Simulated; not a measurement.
**Na3Ca3AlAs4, one structure, two calculations**

Cell: a Materials Project structure (computed, not necessarily an observed phase).

Space group P6_3mc (No. 186); a = 9.4751, c = 7.2328 Å, γ = 120.00°.

| site | Wyckoff | site symmetry | x | y | z |
| --- | --- | --- | --- | --- | --- |
| Na | 6c | .m. | 0.8626 | 0.7252 | 0.6729 |
| Ca | 6c | .m. | 0.9494 | 0.4747 | 0.0005 |
| Al | 2b | 3m. | 0.6667 | 0.3333 | 0.3782 |
| As15 | 6c | .m. | 0.8098 | 0.6196 | 0.2713 |
| As21 | 2b | 3m. | 0.6667 | 0.3333 | 0.7285 |

One atom of each set is listed.

First run. Computed with an electronic-structure code: DFT, PBE, plane waves and PAW, scalar-relativistic, 420 eV cutoff, Γ-centred 4×4×4 k-points, Fermi–Dirac smearing 0.02 eV.

```json
{"site": "Na", "V_zz (10²¹ V/m²)": "-1.02", "η": "1.00"}
{"site": "Ca", "V_zz (10²¹ V/m²)": "-1.03", "η": "0.66"}
{"site": "Al", "V_zz (10²¹ V/m²)": "0.89", "η": "0.00"}
{"site": "As15", "V_zz (10²¹ V/m²)": "5.33", "η": "0.59"}
{"site": "As21", "V_zz (10²¹ V/m²)": "1.86", "η": "0.00"}
```

Second run. The same atoms and settings, except that the functional is r2SCAN and the cutoff is 500 eV.

Question: What does the second run give?

Answer: 

| site | V_zz | η | change of V_zz |
| --- | --- | --- | --- |
| Na | -1.11 | 0.97 | -0.09 |
| Ca | -1.05 | 0.74 | -0.02 |
| Al | 0.89 | 0.00 | 0.00 |
| As15 | 5.76 | 0.51 | +0.43 |
| As21 | 2.19 | 0.00 | +0.33 |

The largest change of V_zz is on As15, from 5.33 to 5.76. In per cent, |V_zz| changes by +9 on Na, +2 on Ca, 0 on Al, +8 to +18 on As (all sites that start above 0.5).

For the first run: With a gap of 0.9 eV on this mesh, small gradients can still move by 0.1 × 10²¹ V/m² or more as the k-mesh gets denser.
For the second run: With these PAW files V_zz is typically within 2 to 3 % of all-electron values, but misses above 10 % occur on Al.

Of two timed runs behind this (inputs of 22 atoms), the shorter needed 2.6 min of wall time and the longer 5 min, on one thread of Arm Neoverse V1. Launch command: `dft run input.yaml --threads 1 --pin off --max-ram 2560MiB --backend cpu --events-out ev --progress --plain --runs-dir out`. The hosts were shared, so the times are rough. The program was a development build.
